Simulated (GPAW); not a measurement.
# TiAu (P-6m2) in GPAW: notebook

One crystal, TiAu, is run at these levels: PBEsol, PBEsol+D3, PBEsol+D3(BJ); tasks: relaxation of cell and atoms.

Everything below comes from runs of GPAW 26.7.0. Logs are shortened: lines on timing, memory, paths and dates and some standing lists are left out, and cuts for length are marked. The log counts tension as positive stress, the text compression.

## Step 1: The crystal as given

Symmetry: P-6m2, No. 187, hexagonal system. Conventional cell: a = 2.986 Å, b = 2.986 Å, c = 4.554 Å, α = 90.00°, β = 90.00°, γ = 120.00°. Au (site symmetry -6m2) is surrounded by 6 Ti at 2.86 Å and 6 Au at 2.99 Å. Ti (site symmetry -6m2) is surrounded by 6 Au at 2.86 Å and 6 Ti at 2.99 Å.

Measurements of this composition are mostly on another form, of space group No. 51.

## Step 2: Relaxation of cell and atoms, PBEsol

run.py

```python
from ase import Atoms
from ase.filters import FrechetCellFilter
from ase.io import write
from ase.optimize import BFGS
from gpaw import GPAW, PW, setup_paths

setup_paths.insert(0, '.')

atoms = Atoms(['Au', 'Ti'],
              cell=[[2.9864759274, 0.0, 0.0],
                    [-1.4932379637, 2.5863640209, 0.0],
                    [0.0, 0.0, 4.554018]],
              scaled_positions=[[0.3333333333, 0.6666666667, 0.5],
                                [0.0, 0.0, 0.0]],
              pbc=True)

calc = GPAW(mode=PW(600),
            xc='PBEsol',
            kpts={'size': (9, 9, 5), 'gamma': True},
            occupations={'name': 'fermi-dirac', 'width': 0.05},
            nbands=24,
            convergence={'density': 1e-05, 'forces': 0.0001},
            maxiter=150,
            txt='gpaw.txt')
atoms.calc = calc
opt = BFGS(FrechetCellFilter(atoms), trajectory='relax.traj', logfile='-')
done = opt.run(fmax=0.02, steps=60)
calc.write('gs.gpw')
write('result.traj', atoms)
print('Converged:', done)
print('Cell:', atoms.cell.cellpar().round(4))
print('Volume:', round(atoms.get_volume(), 4))
print(atoms.get_scaled_positions().round(5))
```

Potentials or basis: PAW data sets generated in the run's folder for this functional, pw.

Command:

```
$ gpaw-setup -f PBEsol Au Ti
$ OMP_NUM_THREADS=1 python run.py
```

gpaw.txt:

```text
__  _  _
 | _ |_)|_||  |
 |__||  | ||/\| - 26.7.0

Input parameters:
  mode=PW(ecut=600.0),
  convergence={'density': 1e-05, 'forces': 0.0001},
  kpts=MonkhorstPack(size=(9, 9, 5), gamma=True),
  maxiter=150,
  nbands=24,
  occupations=Occupations(name='fermi-dirac', width=0.05),
  xc=XC(name='PBEsol')

Diagonalizing LCAO Hamiltonian
Converting LCAO to pw mode

         Au

       Ti

Atoms  # Å, Bohr magnetons
|   | symbol |         x |        y |        z |    initial magnetic moments |
|---|--------|-----------|----------|----------|-----------------------------|
| 0 |     Au | -0.000000 | 1.724243 | 2.277009 | ( 0.0000,  0.0000,  0.0000) |
| 1 |     Ti |  0.000000 | 0.000000 | 0.000000 | ( 0.0000,  0.0000,  0.0000) |

Unit cell  # Å
| periodic |         x |        y |        z |  lengths |     angles |
|----------|-----------|----------|----------|----------|------------|
|      yes |  2.986476 | 0.000000 | 0.000000 | 2.986476 |  90.000000 |
|      yes | -1.493238 | 2.586364 | 0.000000 | 2.986476 |  90.000000 |
|      yes |  0.000000 | 0.000000 | 4.554018 | 4.554018 | 120.000000 |

Number of symmetries: 12
Symmetry operations  # r_c * U_cc + t_c -> r_c
|    | kind |            matrix            |
|----|------|------------------------------|
|  0 |  σ   |  1, 1, 0,  0,-1, 0,  0, 0, 1 |
|  1 |  C2  |  1, 1, 0,  0,-1, 0,  0, 0,-1 |
|  2 |  E   |  1, 0, 0,  0, 1, 0,  0, 0, 1 |
|  3 |  σ   |  1, 0, 0,  0, 1, 0,  0, 0,-1 |
|  4 |  C3  |  0, 1, 0, -1,-1, 0,  0, 0, 1 |
|  5 |  S3  |  0, 1, 0, -1,-1, 0,  0, 0,-1 |
|  6 |  σ   |  0,-1, 0, -1, 0, 0,  0, 0, 1 |
|  7 |  C2  |  0,-1, 0, -1, 0, 0,  0, 0,-1 |
|  8 |  σ   | -1, 0, 0,  1, 1, 0,  0, 0, 1 |
|  9 |  C2  | -1, 0, 0,  1, 1, 0,  0, 0,-1 |
| 10 |  C3  | -1,-1, 0,  1, 0, 0,  0, 0, 1 |
| 11 |  S3  | -1,-1, 0,  1, 0, 0,  0, 0,-1 |
[... 197 lines left out ...]
Stress tensor  # eV/Ang^3
|        x |        y |        z |
|----------|----------|----------|
| 0.039307 | 0.000000 | 0.000000 |
| 0.000000 | 0.039307 | 0.000000 |
| 0.000000 | 0.000000 | 0.041596 |

Forces  # eV/Ang
|        x |        y |       z |
|----------|----------|---------|
| -0.00000 | -0.00000 | 0.00000 |  # Au   0
|  0.00000 |  0.00000 | 0.00000 |  # Ti   1

Interpolating wave functions to new cell

         Au

       Ti

Atoms  # Å, Bohr magnetons
|   | symbol |         x |         y |        z |    initial magnetic moments |
|---|--------|-----------|-----------|----------|-----------------------------|
| 0 |     Au | -0.000000 |  1.715749 | 2.265141 | ( 0.0000,  0.0000,  0.0000) |
| 1 |     Ti |  0.000000 | -0.000000 | 0.000000 | ( 0.0000,  0.0000,  0.0000) |

Unit cell  # Å
| periodic |         x |         y |        z |  lengths |     angles |
|----------|-----------|-----------|----------|----------|------------|
|      yes |  2.971765 | -0.000000 | 0.000000 | 2.971765 |  90.000000 |
|      yes | -1.485882 |  2.573624 | 0.000000 | 2.971765 |  90.000000 |
|      yes |  0.000000 |  0.000000 | 4.530282 | 4.530282 | 120.000000 |

Number of symmetries: 12
Symmetry operations  # r_c * U_cc + t_c -> r_c
|    | kind |            matrix            |
|----|------|------------------------------|
|  0 |  σ   |  1, 1, 0,  0,-1, 0,  0, 0, 1 |
|  1 |  C2  |  1, 1, 0,  0,-1, 0,  0, 0,-1 |
|  2 |  E   |  1, 0, 0,  0, 1, 0,  0, 0, 1 |
|  3 |  σ   |  1, 0, 0,  0, 1, 0,  0, 0,-1 |
|  4 |  C3  |  0, 1, 0, -1,-1, 0,  0, 0, 1 |
|  5 |  S3  |  0, 1, 0, -1,-1, 0,  0, 0,-1 |
|  6 |  σ   |  0,-1, 0, -1, 0, 0,  0, 0, 1 |
|  7 |  C2  |  0,-1, 0, -1, 0, 0,  0, 0,-1 |
|  8 |  σ   | -1, 0, 0,  1, 1, 0,  0, 0, 1 |
|  9 |  C2  | -1, 0, 0,  1, 1, 0,  0, 0,-1 |
| 10 |  C3  | -1,-1, 0,  1, 0, 0,  0, 0, 1 |
| 11 |  S3  | -1,-1, 0,  1, 0, 0,  0, 0,-1 |
[... 194 lines left out ...]
Stress tensor  # eV/Ang^3
|        x |        y |        z |
|----------|----------|----------|
| 0.028883 | 0.000000 | 0.000000 |
| 0.000000 | 0.028883 | 0.000000 |
| 0.000000 | 0.000000 | 0.027325 |

Forces  # eV/Ang
|        x |       y |       z |
|----------|---------|---------|
|  0.00000 | 0.00000 | 0.00000 |  # Au   0
| -0.00000 | 0.00000 | 0.00000 |  # Ti   1

Interpolating wave functions to new cell

        Au

       Ti

Atoms  # Å, Bohr magnetons
|   | symbol |         x |        y |         z |    initial magnetic moments |
|---|--------|-----------|----------|-----------|-----------------------------|
| 0 |     Au | -0.000000 | 1.695556 |  2.239894 | ( 0.0000,  0.0000,  0.0000) |
| 1 |     Ti | -0.000000 | 0.000000 | -0.000000 | ( 0.0000,  0.0000,  0.0000) |

Unit cell  # Å
| periodic |         x |         y |        z |  lengths |     angles |
|----------|-----------|-----------|----------|----------|------------|
|      yes |  2.936789 | -0.000000 | 0.000000 | 2.936789 |  90.000000 |
|      yes | -1.468395 |  2.543334 | 0.000000 | 2.936789 |  90.000000 |
|      yes | -0.000000 |  0.000000 | 4.479788 | 4.479788 | 120.000000 |

Number of symmetries: 12
Symmetry operations  # r_c * U_cc + t_c -> r_c
|    | kind |            matrix            |
|----|------|------------------------------|
|  0 |  σ   |  1, 1, 0,  0,-1, 0,  0, 0, 1 |
|  1 |  C2  |  1, 1, 0,  0,-1, 0,  0, 0,-1 |
|  2 |  E   |  1, 0, 0,  0, 1, 0,  0, 0, 1 |
|  3 |  σ   |  1, 0, 0,  0, 1, 0,  0, 0,-1 |
|  4 |  C3  |  0, 1, 0, -1,-1, 0,  0, 0, 1 |
|  5 |  S3  |  0, 1, 0, -1,-1, 0,  0, 0,-1 |
|  6 |  σ   |  0,-1, 0, -1, 0, 0,  0, 0, 1 |
|  7 |  C2  |  0,-1, 0, -1, 0, 0,  0, 0,-1 |
|  8 |  σ   | -1, 0, 0,  1, 1, 0,  0, 0, 1 |
|  9 |  C2  | -1, 0, 0,  1, 1, 0,  0, 0,-1 |
| 10 |  C3  | -1,-1, 0,  1, 0, 0,  0, 0, 1 |
| 11 |  S3  | -1,-1, 0,  1, 0, 0,  0, 0,-1 |
[... 186 lines left out ...]
|         17 |        24.277 |     0.000 |
|         18 |        27.213 |     0.000 |
|        ... |               |           |
|         23 |        30.650 |     0.000 |

No gap
No difference between direct/indirect transitions

Stress tensor  # eV/Ang^3
|        x |        y |         z |
|----------|----------|-----------|
| 0.001750 | 0.000000 |  0.000000 |
| 0.000000 | 0.001750 |  0.000000 |
| 0.000000 | 0.000000 | -0.009561 |

Forces  # eV/Ang
|       x |        y |       z |
|---------|----------|---------|
| 0.00000 | -0.00000 | 0.00000 |  # Au   0
| 0.00000 |  0.00000 | 0.00000 |  # Ti   1

Interpolating wave functions to new cell

        Au

       Ti

Atoms  # Å, Bohr magnetons
|   | symbol |         x |        y |         z |    initial magnetic moments |
|---|--------|-----------|----------|-----------|-----------------------------|
| 0 |     Au | -0.000000 | 1.695894 |  2.243122 | ( 0.0000,  0.0000,  0.0000) |
| 1 |     Ti | -0.000000 | 0.000000 | -0.000000 | ( 0.0000,  0.0000,  0.0000) |
[... 209 lines left out ...]
|         17 |        24.252 |     0.000 |
|         18 |        27.177 |     0.000 |
|        ... |               |           |
|         23 |        30.611 |     0.000 |

No gap
No difference between direct/indirect transitions

Stress tensor  # eV/Ang^3
|         x |        y |         z |
|-----------|----------|-----------|
|  0.003412 | 0.000000 |  0.000000 |
| -0.000000 | 0.003412 |  0.000000 |
|  0.000000 | 0.000000 | -0.006951 |

Forces  # eV/Ang
|       x |       y |       z |
|---------|---------|---------|
| 0.00000 | 0.00000 | 0.00000 |  # Au   0
| 0.00000 | 0.00000 | 0.00000 |  # Ti   1

Interpolating wave functions to new cell

        Au

       Ti

Atoms  # Å, Bohr magnetons
|   | symbol |         x |        y |         z |    initial magnetic moments |
|---|--------|-----------|----------|-----------|-----------------------------|
| 0 |     Au | -0.000000 | 1.693871 |  2.254077 | ( 0.0000,  0.0000,  0.0000) |
| 1 |     Ti | -0.000000 | 0.000000 | -0.000000 | ( 0.0000,  0.0000,  0.0000) |
[... 209 lines left out ...]
|         17 |        24.249 |     0.000 |
|         18 |        27.134 |     0.000 |
|        ... |               |           |
|         23 |        30.614 |     0.000 |

No gap
No difference between direct/indirect transitions

Stress tensor  # eV/Ang^3
|        x |        y |         z |
|----------|----------|-----------|
| 0.006026 | 0.000000 |  0.000000 |
| 0.000000 | 0.006026 |  0.000000 |
| 0.000000 | 0.000000 | -0.001673 |

Forces  # eV/Ang
|        x |       y |       z |
|----------|---------|---------|
| -0.00000 | 0.00000 | 0.00000 |  # Au   0
| -0.00000 | 0.00000 | 0.00000 |  # Ti   1

Interpolating wave functions to new cell

        Au

       Ti

Atoms  # Å, Bohr magnetons
|   | symbol |         x |        y |         z |    initial magnetic moments |
|---|--------|-----------|----------|-----------|-----------------------------|
| 0 |     Au | -0.000000 | 1.686788 |  2.273225 | ( 0.0000,  0.0000,  0.0000) |
| 1 |     Ti |  0.000000 | 0.000000 | -0.000000 | ( 0.0000,  0.0000,  0.0000) |
[... 218 lines left out ...]
Stress tensor  # eV/Ang^3
|        x |        y |        z |
|----------|----------|----------|
| 0.006958 | 0.000000 | 0.000000 |
| 0.000000 | 0.006958 | 0.000000 |
| 0.000000 | 0.000000 | 0.003886 |

Forces  # eV/Ang
|       x |       y |       z |
|---------|---------|---------|
| 0.00000 | 0.00000 | 0.00000 |  # Au   0
| 0.00000 | 0.00000 | 0.00000 |  # Ti   1

Interpolating wave functions to new cell

        Au

       Ti

Atoms  # Å, Bohr magnetons
|   | symbol |         x |        y |         z |    initial magnetic moments |
|---|--------|-----------|----------|-----------|-----------------------------|
| 0 |     Au | -0.000000 | 1.678268 |  2.287535 | ( 0.0000,  0.0000,  0.0000) |
| 1 |     Ti |  0.000000 | 0.000000 | -0.000000 | ( 0.0000,  0.0000,  0.0000) |
[... 218 lines left out ...]
Stress tensor  # eV/Ang^3
|        x |        y |        z |
|----------|----------|----------|
| 0.004398 | 0.000000 | 0.000000 |
| 0.000000 | 0.004398 | 0.000000 |
| 0.000000 | 0.000000 | 0.004791 |

Forces  # eV/Ang
|        x |        y |       z |
|----------|----------|---------|
|  0.00000 | -0.00000 | 0.00000 |  # Au   0
| -0.00000 |  0.00000 | 0.00000 |  # Ti   1

Interpolating wave functions to new cell

        Au

       Ti

Atoms  # Å, Bohr magnetons
|   | symbol |         x |        y |         z |    initial magnetic moments |
|---|--------|-----------|----------|-----------|-----------------------------|
| 0 |     Au | -0.000000 | 1.673879 |  2.289941 | ( 0.0000,  0.0000,  0.0000) |
| 1 |     Ti |  0.000000 | 0.000000 | -0.000000 | ( 0.0000,  0.0000,  0.0000) |
[... 217 lines left out ...]
Stress tensor  # eV/Ang^3
|        x |        y |        z |
|----------|----------|----------|
| 0.001120 | 0.000000 | 0.000000 |
| 0.000000 | 0.001120 | 0.000000 |
| 0.000000 | 0.000000 | 0.001808 |

Forces  # eV/Ang
|       x |        y |       z |
|---------|----------|---------|
| 0.00000 |  0.00000 | 0.00000 |  # Au   0
| 0.00000 | -0.00000 | 0.00000 |  # Ti   1

Interpolating wave functions to new cell

        Au

       Ti

Atoms  # Å, Bohr magnetons
|   | symbol |         x |        y |         z |    initial magnetic moments |
|---|--------|-----------|----------|-----------|-----------------------------|
| 0 |     Au | -0.000000 | 1.673448 |  2.288212 | ( 0.0000,  0.0000,  0.0000) |
| 1 |     Ti |  0.000000 | 0.000000 | -0.000000 | ( 0.0000,  0.0000,  0.0000) |

Unit cell  # Å
| periodic |         x |        y |         z |  lengths |     angles |
|----------|-----------|----------|-----------|----------|------------|
|      yes |  2.898496 | 0.000000 | -0.000000 | 2.898496 |  90.000000 |
|      yes | -1.449248 | 2.510171 |  0.000000 | 2.898496 |  90.000000 |
|      yes | -0.000000 | 0.000000 |  4.576424 | 4.576424 | 120.000000 |

Number of symmetries: 12
Symmetry operations  # r_c * U_cc + t_c -> r_c
|    | kind |            matrix            |
|----|------|------------------------------|
|  0 |  σ   |  1, 1, 0,  0,-1, 0,  0, 0, 1 |
|  1 |  C2  |  1, 1, 0,  0,-1, 0,  0, 0,-1 |
|  2 |  E   |  1, 0, 0,  0, 1, 0,  0, 0, 1 |
|  3 |  σ   |  1, 0, 0,  0, 1, 0,  0, 0,-1 |
|  4 |  C3  |  0, 1, 0, -1,-1, 0,  0, 0, 1 |
|  5 |  S3  |  0, 1, 0, -1,-1, 0,  0, 0,-1 |
|  6 |  σ   |  0,-1, 0, -1, 0, 0,  0, 0, 1 |
|  7 |  C2  |  0,-1, 0, -1, 0, 0,  0, 0,-1 |
|  8 |  σ   | -1, 0, 0,  1, 1, 0,  0, 0, 1 |
|  9 |  C2  | -1, 0, 0,  1, 1, 0,  0, 0,-1 |
| 10 |  C3  | -1,-1, 0,  1, 0, 0,  0, 0, 1 |
| 11 |  S3  | -1,-1, 0,  1, 0, 0,  0, 0,-1 |
[... 184 lines left out ...]
|         18 |        27.365 |     0.000 |
|         19 |        27.516 |     0.000 |
|        ... |               |           |
|         23 |        31.228 |     0.000 |

No gap
No difference between direct/indirect transitions

Stress tensor  # eV/Ang^3
|         x |         y |        z |
|-----------|-----------|----------|
|  0.000026 | -0.000000 | 0.000000 |
| -0.000000 |  0.000026 | 0.000000 |
|  0.000000 |  0.000000 | 0.000156 |

Forces  # eV/Ang
|        x |       y |        z |
|----------|---------|----------|
| -0.00000 | 0.00000 |  0.00000 |  # Au   0
|  0.00000 | 0.00000 | -0.00000 |  # Ti   1

# Writing to gs.gpw (mode='')
```

Run time: 2.4 min. Hardware: 1 thread of Arm Neoverse V2, shared host; peak memory 0.26 GiB.

What came out:

```yaml
Free_energy: -11.3677 eV
Relaxed_volume: 16.65 Å³/atom
Relaxed_cell: a = 2.898 Å, b = 2.898 Å, c = 4.576 Å, α = 90.00°, β = 90.00°, γ = 120.00°
Space_group_after_relaxing_to_0.05_Å: P-6m2 (No. 187)
Energy_gained_by_relaxing: 16.7 meV/atom
Ionic_steps: 9
Pressure_after_relaxing: 0.0 GPa
Band_gap_on_the_k_mesh: none (metal or under the smearing width)
```

Step by step:
```tsv
step	energy change (eV)	largest force (eV/Å)	pressure (GPa)	volume (Å³)
1	0.0000	0.0000	-6.42	35.18
2	-0.0165	0.0000	-4.54	34.65
3	-0.0293	0.0000	0.32	33.46
4	-0.0298	0.0000	0.01	33.52
5	-0.0312	0.0000	-0.55	33.61
6	-0.0328	0.0000	-0.95	33.61
7	-0.0336	0.0000	-0.73	33.48
8	-0.0336	0.0000	-0.22	33.34
9	-0.0335	0.0000	-0.01	33.30
```

Final structure:
```yaml
crystal:
  lattice:
    - [2.89850, 0.00000, 0.00000]
    - [-1.44925, 2.51017, 0.00000]
    - [0.00000, 0.00000, 4.57642]
  atoms:
    - { symbol: Au, position: [0.33333, 0.66667, 0.50000] }
    - { symbol: Ti, position: [0.00000, 0.00000, 0.00000] }
```

Caveat: with these Cu and Au data sets, volumes or pressures lay over 1.5 % or 2 GPa off other programs in two to four cells of ten; the real-space grid changes only in steps as the cell moves.

(Part 1 of 2 ends here.)
